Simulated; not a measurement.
**Ionic part of the dielectric constant of HgO at 6 GPa, mode by mode**

All numbers below come from DFT PBE, scalar-relativistic, plane waves, PAW. Plane waves to 420 eV; Γ-centred k mesh 9×9×4; fixed occupations. No spin polarisation. Phonons by linear response, acoustic sum rule imposed.

Symmetry: P3_121, No. 152, trigonal system. The conventional cell has a = 3.545 Å, b = 3.545 Å, c = 8.671 Å, α = 90.00°, β = 90.00°, γ = 120.00°. Around Hg (site symmetry 2) lie 2 O at 2.06 Å. O (site symmetry 2) has 2 Hg at 2.06 Å as nearest neighbours.

Spin–orbit coupling is left out, which matters for heavy elements. Other phases may be more stable at this pressure.

The primitive cell has V = 94.38 Å³ and ε∞,zz = 7.483. Each polar mode adds Δε = (4.92064×10⁷/V)·S/ν² along z, with S its oscillator strength in e²/amu, ν in cm⁻¹ and V in Å³.

Question: From these modes, find each Δε and ε0,zz.
```csv
ν (cm⁻¹),S_zz (e²/amu)
41.2,0.00308
148.9,0.1881
535.7,1.079
```

Answer:
| ν (cm⁻¹) | Δε |
| --- | --- |
| 41.2 | 0.94 |
| 148.9 | 4.42 |
| 535.7 | 1.96 |

The sum is 7.327, so ε0,zz = 14.81; the run's tensor has 14.81.

Question: Where do the longitudinal modes lie for a wave vector along z?

Answer: At 43, 180, 604 cm⁻¹. The Lyddane–Sachs–Teller product Π(ν_LO/ν_TO)² = 1.98 matches ε0/ε∞ = 1.98.

This form isn't the usual stable structure of the compound at low pressure.

The PBE phonon run behind this took 6.4 min of wall time on 2 threads (processor not recorded). The program was a development build.
